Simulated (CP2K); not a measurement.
Runs of CP2K 2026.2 on WC (Qusongite). It takes space group P-6m2 (No. 187, hexagonal). Conventional cell: a = 2.907 Å, b = 2.907 Å, c = 2.837 Å, α = 90.00°, β = 90.00°, γ = 120.00°. W (site symmetry -6m2) is surrounded by 6 C at 2.20 Å. Around C (site symmetry -6m2) lie 6 W at 2.20 Å. 

```csv
level,potentials or basis,smearing,EPS_DEFAULT,points a segment of the path (NPOINTS),bands added on the path,CUTOFF of the grids,gap on the mesh (eV),pressure (GPa)
LDA,"GTH_POTENTIALS W GTH-PADE-q14, C GTH-PADE-q4; TZVP-MOLOPT-PBE-GTH basis",fermi-dirac 0.0259 eV,1.0E-10,10,4,450 Ry,none,-37.5
TB-mBJ,"POTENTIAL_UZH W GTH-PBE-q14, C GTH-PBE-q4; TZVP-MOLOPT-PBE-GTH basis",fermi-dirac 0.05 eV,1.0E-10,8,4,675 Ry,none,-
r2SCAN,"POTENTIAL_UZH W GTH-SCAN-q14, C GTH-SCAN-q4; TZVP-MOLOPT-SCAN-GTH basis",fermi-dirac 0.1 eV,1.0E-9,8,2,675 Ry,none,(a)
PBEsol,"POTENTIAL_UZH W GTH-PBE-q14, C GTH-PBE-q4; TZVP-MOLOPT-PBE-GTH basis",fermi-dirac 0.1 eV,1.0E-9,8,2,450 Ry,none,-4.0
```

Alike in all rows: task band structure; no spin polarisation; cell as given; k mesh 10 × 10 × 9.

**Question.** Fill in the values left out.

**Answer.** (a) -3.4.

Caveats: spin-orbit coupling is left out, which moves the levels of the heavy elements; the basis of atomic orbitals isn't converged, which shifts pressures, moduli and gaps; the potentials were made for another functional, which shifts forces and pressure (some runs); the pressure on the cell as given is tens of GPa (some runs); this is a model potential without an energy functional, so only levels have meaning (some runs).

A k mesh can miss the band edges, and the runs leave out spin-orbit coupling on W.

A gap of «none» marks a metal or a gap under the smearing width.

Runs at the PBE level aren't shown here.

Wall-clock times with 2 atoms in the input: PBEsol band structure, 74 s; LDA band structure, 91 s; r2SCAN band structure, 2.1 min; TB-mBJ band structure, 6.7 min. They ran on 2 threads of Arm Neoverse V1. Launch command: `OMP_NUM_THREADS=2 cp2k.psmp -i wc_bands.inp -o wc_bands.out`. The times give a sense of scale, and aren't a controlled comparison. The hosts were shared, so the times are rough.
